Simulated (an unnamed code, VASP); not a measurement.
**CaF3 in VASP and in the unnamed code**

```
CELL_PARAMETERS angstrom
-1.93666 1.93666 3.28589
1.93666 -1.93666 3.28589
1.93666 1.93666 -3.28589
ATOMIC_POSITIONS crystal
Ca 0.00000 0.00000 0.00000
F 0.50000 0.50000 0.00000
F 0.25000 0.75000 0.50000
F 0.75000 0.25000 0.50000
```

Change from the starting cell: volume scaled by 1.06.

Alike in both runs: task single point; functional PBEsol; k mesh 10 × 10 × 10; occupations fermi-dirac, width 0.05 eV; no spin polarisation.

|  | VASP | unnamed code |
| --- | --- | --- |
| version | VASP 6.6.1 | unnamed code |
| potentials or method | VASP PAW PBE potentials, release 64 (Ca_sv, F), cutoff 520 eV | all-electron LAPW, scalar-relativistic |

VASP gave:

```
gap on the k mesh at the Fermi level (eV)       : none
pressure (GPa)                                  : -7.1
largest component of the traceless stress (GPa) : 0.94
```

Q: Estimate the unnamed code's values.

A: gap on the k mesh at the Fermi level (eV): none; pressure (GPa): -7.0; largest component of the traceless stress (GPa): 0.95.

A gap of «none» marks a metal or a gap that the smearing closes. The unnamed code ran all-electron here, so the differences hold the error of VASP's frozen core and of both bases.

Caveats: an odd number of electrons without spin polarisation forces a metal; a magnetic or distorted state may lie lower; the PAW data sets were made with another functional, which shifts forces and pressure a little (VASP).

Time and hardware:

|  | VASP | unnamed code |
| --- | --- | --- |
| wall time | not given | 22 s |
| run on | 1 core | 2 threads |
| processor | Intel Xeon 6975P-C (Granite Rapids) | Arm Neoverse V1 |
| launch command | `mpirun -np 1 vasp_std > vasp.out` | `dft run input.yaml --threads 2 --pin off --max-ram 8192MiB --backend cpu --events-out ev --progress --plain --runs-dir out` |

Each run was timed once on a host shared with other jobs, which can slow it. A run may also have computed things that aren't shown. The unnamed code was a development build.
